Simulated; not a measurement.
# ZnS (Wurtzite-2H): the effect of functional

The system is ZnS (Wurtzite-2H).

```xyz
4
Lattice="3.8362 0.0000 0.0000 -1.9181 3.3223 0.0000 0.0000 0.0000 6.2753" Properties=species:S:1:pos:R:3 pbc="T T T"
Zn    1.9181    1.1074    3.1376
Zn    0.0000    2.2149    0.0000
S     1.9181    1.1074    5.5536
S     0.0000    2.2149    2.4160
```

The cell isn't the ideal one: volume scaled by 1.02.

Alike in all runs:

- Program: an electronic-structure code
- Task: single point
- Potentials or basis: all-electron LAPW, scalar-relativistic
- Basis error allowed: 0.002 eV/atom
- k mesh: 8 × 8 × 5
- Occupations: fermi-dirac, width 0.05 eV
- Spin: no spin polarisation

```csv
functional,cutoff,gap on the mesh (eV),pressure (GPa),largest force (eV/Å)
LDA,261 eV (chosen from the basis error),1.90,-5.2,0.27
PBEsol,260 eV (chosen from the basis error),?,?,?
r2SCAN,260 eV (chosen from the basis error),2.73,-1.3,0.29
```

What does the run with functional PBEsol give?

gap on the mesh 2.02 eV; pressure -2.7 GPa; largest force 0.28 eV/Å.

Wall time of the runs with 4 atoms in the input: PBEsol single point, 19 s; LDA single point, 23 s; r2SCAN single point, 27 s. They ran on 2 threads of Arm Neoverse V2. This isn't a like-for-like benchmark. The hosts were shared, so the times are rough. The program was a development build.
